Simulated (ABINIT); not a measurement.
Input of an ABINIT 10.8.3 (patched build) run:

run.abi

```
pp_dirpath "./"
pseudos "50_Sn_14_2.5_3.0_pbe_n_v1.0.psp8, 16_S_6_1.8_1.9_pbe_n_v1.0.psp8"

acell 4.6176080995 4.6176080995 4.6176080995 Angstrom
rprim
     0.0000000000     0.7071067812     0.7071067812
     0.7071067812     0.0000000000     0.7071067812
     0.7071067812     0.7071067812     0.0000000000
ntypat 2
znucl 50 16
natom 2
typat 1 2
xred
     0.0000000000     0.0000000000     0.0000000000
     0.2500000000     0.2500000000     0.2500000000

ecut 18.0

kptopt 1
ngkpt 6 6 6
nshiftk 1
shiftk 0.0 0.0 0.0

ixc -428

nband 12
occopt 1

nstep 60
diemac 6.0
toldfe 1.0e-7

iomode 3
prtwf 0
prtden 0
prteig 0
prtebands 0
enunit 2
prtvol 2
```

Potentials or basis: SPMS NC PBE v1.0.

The run is started by

```sh
$ mpirun --bind-to none -np 8 abinit run.abi > log 2>&1
```

Estimate the band gap on the k mesh.

0.70 eV, indirect (least direct gap 1.16 eV).

Estimate the pressure.

-1.6 GPa.

Caveat: Libxc's HSE differs a little from that of other programs; the potentials were made for another functional, which shifts forces and pressure; spin-orbit coupling is left out, which moves the levels of the heavy elements. A k mesh can miss the band edges.

Cost: the HSE06 single point behind this (2 atoms in its input) took 21 min of wall time on 8 MPI ranks of Arm Neoverse V2. The host was shared with other jobs, which can slow a run.
